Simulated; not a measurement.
# CaMn2P2: band structure with PBE

**Experimental background.**

“First-order transitions at the Neel temperatures of trigonal SrMn2P2 and CaMn2P2 single crystals containing corrugated-honeycomb Mn sublattices”, 2021, arxiv:2105.02394 reports, for a bulk crystal of CaMn2P2: band gap 0.088 ± 0.001 eV (from transport).

Crystal: CaMn2P2.

```
CELL_PARAMETERS angstrom
3.79455 0.00000 0.00000
-1.89728 3.28618 0.00000
0.00000 0.00000 6.78174
ATOMIC_POSITIONS crystal
Mn 0.66667 0.33333 0.38335
Mn 0.33333 0.66667 0.61665
Ca 0.00000 0.00000 0.00000
P 0.33333 0.66667 0.28199
P 0.66667 0.33333 0.71801
```

The cell is a database's computed one.

```yaml
Program: an electronic-structure code
Task: band structure
Functional: PBE
Potentials_or_basis: built-in PAW earlier set
Cutoff: 780 eV
Density_cutoff: 3120 eV
k_mesh: 8 × 8 × 4
Occupations: fermi-dirac, width 0.05 eV
Spin: collinear spin, ferromagnetic start
Starting_moments: "[4.0, 4.0, 0.0, 0.0, 0.0] μB"
Path: "[[\"G\", \"M\", \"K\", \"G\", \"A\", \"L\", \"H\", \"A\"], [\"L\", \"M\"], [\"K\", \"H\"]]"
Points_for_each_segment_of_the_path: 14
```

- Pressure: -0.4 GPa
- Largest force: 0.055 eV/Å
- Band gap on the k mesh: none (metal or under the smearing width)
- Net moment: 3.90 μB per cell
- Absolute moment: 4.41 μB per cell
- Site moments: Mn +1.87; Ca -0.00; P -0.08 μB

Forces on the atoms (eV/Å):
```
Mn   0.000  0.000  0.055
Mn   0.000  0.000 -0.055
Ca   0.000  0.000  0.000
P    0.000  0.000  0.021
P    0.000  0.000 -0.021
```

Stress tensor (GPa, compression positive):
```
-0.37  0.00  0.00
 0.00 -0.37  0.00
 0.00  0.00 -0.56
```

Levels at the corners of the path, in eV from the Fermi level:
Spin up:
```tsv
point	band 24	band 25	band 26	band 27	band 28	band 29	band 30	band 31
Γ	-0.75	-0.75	1.41	1.41	2.02	2.41	2.76	2.76
M	-1.46	-0.92	-0.86	-0.77	-0.62	0.16	1.52	3.19
K	-1.56	-1.47	-0.84	-0.84	-0.14	-0.14	1.44	4.45
Γ	-0.75	-0.75	1.41	1.41	2.02	2.41	2.76	2.76
A	-0.84	-0.84	0.51	1.53	1.53	2.15	2.15	3.70
L	-1.55	-0.93	-0.91	-0.86	-0.42	0.99	1.92	2.34
H	-1.59	-1.53	-0.92	-0.92	0.30	0.30	1.14	3.57
A	-0.84	-0.84	0.51	1.53	1.53	2.15	2.15	3.70
L	-1.55	-0.93	-0.91	-0.86	-0.42	0.99	1.92	2.34
M	-1.46	-0.92	-0.86	-0.77	-0.62	0.16	1.52	3.19
K	-1.56	-1.47	-0.84	-0.84	-0.14	-0.14	1.44	4.45
H	-1.59	-1.53	-0.92	-0.92	0.30	0.30	1.14	3.57
```
Spin down:
| point | band 19 | band 20 | band 21 | band 22 | band 23 | band 24 | band 25 | band 26 | band 27 | band 28 |
| --- | --- | --- | --- | --- | --- | --- | --- | --- | --- | --- |
| Γ | -2.93 | -2.93 | -0.71 | -0.71 | 0.63 | 0.83 | 0.83 | 2.21 | 2.46 | 2.46 |
| M | -2.88 | -2.42 | -1.14 | -0.94 | -0.32 | 0.29 | 0.37 | 0.73 | 0.93 | 0.97 |
| K | -2.92 | -2.92 | -1.40 | -0.78 | -0.12 | -0.12 | 0.42 | 0.77 | 0.77 | 1.37 |
| Γ | -2.93 | -2.93 | -0.71 | -0.71 | 0.63 | 0.83 | 0.83 | 2.21 | 2.46 | 2.46 |
| A | -2.80 | -2.80 | -0.54 | -0.54 | 0.64 | 0.64 | 0.74 | 1.28 | 2.10 | 2.10 |
| L | -2.73 | -2.57 | -1.00 | -0.91 | -0.36 | -0.14 | 0.63 | 0.73 | 1.07 | 1.08 |
| H | -2.78 | -2.78 | -1.29 | -0.76 | -0.38 | -0.38 | 0.32 | 0.96 | 0.96 | 1.72 |
| A | -2.80 | -2.80 | -0.54 | -0.54 | 0.64 | 0.64 | 0.74 | 1.28 | 2.10 | 2.10 |
| L | -2.73 | -2.57 | -1.00 | -0.91 | -0.36 | -0.14 | 0.63 | 0.73 | 1.07 | 1.08 |
| M | -2.88 | -2.42 | -1.14 | -0.94 | -0.32 | 0.29 | 0.37 | 0.73 | 0.93 | 0.97 |
| K | -2.92 | -2.92 | -1.40 | -0.78 | -0.12 | -0.12 | 0.42 | 0.77 | 0.77 | 1.37 |
| H | -2.78 | -2.78 | -1.29 | -0.76 | -0.38 | -0.38 | 0.32 | 0.96 | 0.96 | 1.72 |

Run time: 78 s on 2 threads of Arm Neoverse N1, with other jobs on the host, peak memory 1.1 GiB.

Against the measured gap of CaMn2P2, 0.088 eV (from transport; “First-order transitions at the Neel temperatures of trigonal SrMn2P2 and CaMn2P2 single crystals containing corrugated-honeycomb Mn sublattices”, 2021, arxiv:2105.02394), the calculated 0.00 eV is off by -0.09 eV. The value is that of PBE on a finite k mesh, which can miss the band edges, without temperature or zero-point motion. Semilocal functionals fall short of measured gaps as a rule. The run's magnetic order (collinear spin, ferromagnetic start) needn't be the measured crystal's. The cell is a database's relaxed one, not the measured one, which moves gaps too.

Caveat: only a ferromagnetic start was run, and an antiferromagnetic order may lie lower in energy.
